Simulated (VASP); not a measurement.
Set up this calculation in VASP 6.6.1, as the native input.

| Quantity | Value |
| --- | --- |
| Task | single point |
| Functional | PBE |
| Potentials or basis | VASP PAW PBE potentials, release 64 (Ta_pv, Se) |
| Cutoff | 520 eV |
| k mesh | 6 × 6 × 3 |
| Occupations | fermi-dirac, width 0.04 eV |
| Spin | no spin polarisation |
| Dipole correction | no |
| Further INCAR settings | ALGO = Normal; EDIFF = 1e-06; NBANDS = 18 |

The structure of TaSe2 lies in POSCAR:

```
TaSe2
1.0
    3.5098476785      0.0000000000      0.0000000000
   -1.7549238393      3.0396172530      0.0000000000
    0.0000000000      0.0000000000      6.5995988500
Ta Se
1 2
Direct
    0.0000000000      0.0000000000      0.0000000000
    0.3333333333      0.6666666667      0.2466072700
    0.6666666667      0.3333333333      0.7533927300
```

The cell is a database's computed one.

The input as run:

INCAR

```
SYSTEM = TaSe2
PREC     = Accurate       ! precision mode
ENCUT    = 520            ! plane-wave cutoff, eV
EDIFF    = 1E-6           ! SCF threshold, eV
ISMEAR   = -1             ! smearing method
SIGMA    = 0.04           ! smearing width, eV
LREAL    = .False.        ! projectors in reciprocal space
LASPH    = .True.         ! aspherical terms in the spheres
NELM     = 100            ! most SCF steps
ALGO     = Normal         ! electronic algorithm
ISIF     = 2              ! what is computed and relaxed
LWAVE    = .False.        ! write WAVECAR
LCHARG   = .False.        ! write CHGCAR
GGA      = PE             ! functional
NBANDS   = 18             ! bands
```

KPOINTS

```
regular mesh
0
Gamma
  6 6 3
  0 0 0
```

Potentials or basis: VASP PAW PBE potentials, release 64 (Ta_pv, Se).

Command:

```console
$ cat potpaw_PBE.64/Ta_pv/POTCAR potpaw_PBE.64/Se/POTCAR > POTCAR
$ mpirun -np 1 vasp_std > vasp.out
```

It gave:

```json
{
 "Pressure": "1.6 GPa",
 "Largest force": "0.296 eV/Å",
 "Band gap on the k mesh": "none (metal or under the smearing width)"
}
```

Caveat: this functional lacks dispersion, which binds the layers, so the pressure and a relaxed spacing across them are unreliable.

Run time: 19 s on 1 thread of Intel(R) Xeon(R) Platinum 8488C (Sapphire Rapids), on a shared host, peak memory 0.19 GiB.
